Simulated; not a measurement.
**What is wrong with this input? (Sc2Al)**

Intended: Sc2Al, r2SCAN, plane waves and PAW. The input:

```yaml
crystal:
  lattice:
    - [9.2456992661, -1.0e-10, 0.0]
    - [-4.622849633, 8.0070104402, 0.0]
    - [0.0, 0.0, 11.6434020564]
  atoms:
    - { symbol: Sc, position: [0.0, 0.0, 0.0] }
    - { symbol: Sc, position: [0.0, 0.0, 0.5] }
    - { symbol: Sc, position: [0.3333333333, 0.6666666667, 0.75] }
    - { symbol: Sc, position: [0.6666666667, 0.3333333333, 0.25] }
    - { symbol: Al, position: [0.3333333333, 0.6666666667, 0.25] }
    - { symbol: Al, position: [0.6666666667, 0.3333333333, 0.75] }
basis:
  ecutwfc: 500
kpoints:
  mp_grid: { grid: [3, 3, 2] }
hamiltonian:
  xc: r2scan
scf:
  occupations: { method: gaussian, width: 0.1 }
  max_iter: 98
output:
  forces: true
  stress: true
  eigenvalues: true
```

Command:

```bash
dft run input.yaml --threads 1 --pin off --max-ram 2560MiB --backend cpu --events-out ev --progress --plain --runs-dir out
```

The program printed (HF is the Harris–Foulkes energy, dr2 the density residual in eV):

```text
band count auto-derived: 44, from the close of a first SCF at 31 (N_el = 50.0; filled up to band 25; 31 by the electrons, moments and atoms)
Pseudopotential: Sc, paw, valence charge 11, recommended cutoff 500 eV (meta_gga)
Pseudopotential: Al, paw, valence charge 3, recommended cutoff 500 eV (meta_gga)
Crystal: 6 atoms, lattice volume = 861.966 Å³
Basis set: ecut = 500 eV, 21883 PW (Γ), exchange–correlation on 288×288×360 points (64 copies of the dense FFT grid, shifted against one another)
Bands: 31, of which v1, the nominal top of the filled ones, is band 25 counted from 1 (24 counted from 0)
Symmetry: 24 space group operations
Space group: P63/mmc (ITA 194), of the structure as read, at distance tolerance 9.5e-5 Å
k-points: 6 of 18
PAW frozen core: Sc, regenerated for the run's functional (the file was generated under x = pbe(κ = 0.804, μ = 0.2195), c = pbe(β = 0.0667))
PAW frozen core: Al, regenerated for the run's functional (the file was generated under x = pbe(κ = 0.804, μ = 0.2195), c = pbe(β = 0.0667))
Initial density: superposition of atomic densities, corrected by the library's trained network
SCF iter   1: HF=-9618.429732 eV  Δρ=1.15e-2  dr2=3.22e0  dr2_τ=5.19e-2
SCF iter   2: HF=-9618.319138 eV  Δρ=6.81e-3  dr2=9.19e-1  dr2_τ=1.06e-2
SCF iter   3: HF=-9618.444100 eV  Δρ=4.28e-3  dr2=2.74e-1  dr2_τ=9.99e-3
SCF iter   4: HF=-9618.586959 eV  Δρ=1.15e-2  dr2=3.51e0  dr2_τ=4.49e-2  recentre
   ...
SCF iter  28: HF=-9618.524417 eV  Δρ=3.80e-6  dr2=4.31e-7  dr2_τ=5.14e-9
SCF iter  29: HF=-9618.524417 eV  Δρ=2.10e-6  dr2=1.10e-7  dr2_τ=6.05e-10
SCF iter  30: F=-9618.524417 eV  HF=-9618.524417 eV  Δρ=1.21e-6  dr2=2.40e-8  dr2_τ=2.85e-10
SCF 1, on 31 bands, converged in 30 iterations: F = -9618.524417 eV; the run's SCF on all bands comes behind
The result of the SCF on 31 bands, without a stress, told ahead of the SCF on all bands, whose result is the run's:
SCF converged after 30 iterations
Free energy (F): -9618.524417 eV
E sigma→0 (E₀):  -9618.395490 eV
Entropy (-TS):   -0.257855 eV (-42.976 meV/atom)
Fermi energy:    -0.956465 eV
--- Forces (eV/Å), atoms counted from 1 ---
  atom   1  Sc     0.00000000     0.00000000     0.00000000
  atom   2  Sc    -0.00000000     0.00000000     0.00000000
  atom   3  Sc     0.00000000     0.00000000     0.00000000
  atom   4  Sc    -0.00000000    -0.00000000     0.00000000
  atom   5  Al     0.00000000    -0.00000000     0.00000000
  atom   6  Al    -0.00000000     0.00000000     0.00000000
```

**Question.** What is the cause?
A. Lattice vectors in bohr read as angstrom
B. A relaxation cut at too few steps
C. Fixed occupations on a metal
D. A key that the program doesn't know
E. A Hubbard U on a shell that the atom lacks

**Answer.** A. Every length is 1.89 times too long, so the atoms are nearly free. The cure is the vectors in angstrom.

Fix (which also takes the mesh and iteration limit of the reference run):

```diff
 crystal:
   lattice:
-    - [9.2456992661, -1.0e-10, 0.0]
-    - [-4.622849633, 8.0070104402, 0.0]
-    - [0.0, 0.0, 11.6434020564]
+    - [4.8926114005, 0.0, 0.0]
+    - [-2.4463057002, 4.2371257637, 0.0]
+    - [0.0, 0.0, 6.16142057]
 kpoints:
-  mp_grid: { grid: [3, 3, 2] }
+  mp_grid: { grid: [12, 12, 6] }
 scf:
-  max_iter: 98
```

With the mended input the run converges and gives no gap, a pressure of -0.13 GPa. The faulty run's energy lay 4.52 eV per atom higher.

The mended run took 100 s on 1 thread of Intel(R) Xeon(R) Processor @ 2.50GHz (Skylake/Cascade Lake), on a shared host, peak memory 0.79 GiB.